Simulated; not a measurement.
Where the states of PbSe lie

```xyz
2
Lattice="0.0000 3.0621 3.0621 3.0621 0.0000 3.0621 3.0621 3.0621 0.0000" Properties=species:S:1:pos:R:3 pbc="T T T"
Pb    0.0000    0.0000    0.0000
Se    3.0621    3.0621    3.0621
```

The cell is COD entry 9008695, as deposited and not checked against the literature; nothing was relaxed.

Spin–orbit coupling is left out, though it moves levels of the heavy atoms by tenths of an eV or more.

Computed with an electronic-structure code, DFT, PBE, all-electron LAPW, scalar-relativistic.

Settings: a Γ-centred 7×7×7 k mesh, Fermi–Dirac smearing of 0.02 eV, basis error target 0.5 meV/atom, no spin polarisation.

States per eV and cell, averaged over 0.6 eV, from -5.2 to 3.6 eV, with energies (bin centres) from the valence-band top; empty bins are left out. The partial columns, the largest 4 alone, are projections on Löwdin-orthogonalised atomic shells (those that the program's projection atoms carry: the occupied ones and, for some elements, an empty d or f shell; other empty shells have no column), summed over atoms of an element. Weights on diffuse s and p shells depend on that basis and aren't pure angular character.

```json
{"E (eV)": "-5.0", "total": "0.02", "Se 4p": "0.01", "Pb 6p": "0.01", "Pb 6s": "0.00", "Se 4s": "0.00"}
{"E (eV)": "-4.4", "total": "0.54", "Se 4p": "0.30", "Pb 6p": "0.23", "Pb 6s": "0.01", "Se 4s": "0.00"}
{"E (eV)": "-3.8", "total": "0.90", "Se 4p": "0.53", "Pb 6p": "0.33", "Pb 6s": "0.02", "Se 4s": "0.01"}
{"E (eV)": "-3.2", "total": "1.58", "Se 4p": "1.03", "Pb 6p": "0.50", "Pb 6s": "0.03", "Se 4s": "0.01"}
{"E (eV)": "-2.6", "total": "2.02", "Se 4p": "1.42", "Pb 6p": "0.51", "Pb 6s": "0.05", "Se 4s": "0.02"}
{"E (eV)": "-2.0", "total": "2.08", "Se 4p": "1.62", "Pb 6p": "0.36", "Pb 6s": "0.06", "Se 4s": "0.02"}
{"E (eV)": "-1.4", "total": "1.40", "Se 4p": "1.03", "Pb 6p": "0.20", "Pb 6s": "0.14", "Se 4s": "0.01"}
{"E (eV)": "-0.8", "total": "1.42", "Se 4p": "0.97", "Pb 6p": "0.18", "Pb 6s": "0.23", "Se 4s": "0.02"}
{"E (eV)": "-0.2", "total": "0.05", "Se 4p": "0.03", "Pb 6p": "0.01", "Pb 6s": "0.01", "Se 4s": "0.00"}
{"E (eV)": "1.0", "total": "0.24", "Se 4p": "0.04", "Pb 6p": "0.16", "Pb 6s": "0.01", "Se 4s": "0.03"}
{"E (eV)": "1.6", "total": "1.11", "Se 4p": "0.15", "Pb 6p": "0.78", "Pb 6s": "0.02", "Se 4s": "0.12"}
{"E (eV)": "2.2", "total": "1.37", "Se 4p": "0.17", "Pb 6p": "1.05", "Pb 6s": "0.02", "Se 4s": "0.08"}
{"E (eV)": "2.8", "total": "1.37", "Se 4p": "0.23", "Pb 6p": "1.01", "Pb 6s": "0.01", "Se 4s": "0.03"}
{"E (eV)": "3.4", "total": "1.62", "Se 4p": "0.35", "Pb 6p": "1.04", "Pb 6s": "0.02", "Se 4s": "0.02"}
```

**Question.** Which of the resolved shells contributes most in the top eV of the valence band?

**Answer.** Se 4p, with 66 % of all states there; Pb 6s follows with 18 %.

The run behind this (2 atoms in its input) took 15 s of wall time on one thread (processor not recorded). The program was a development build.
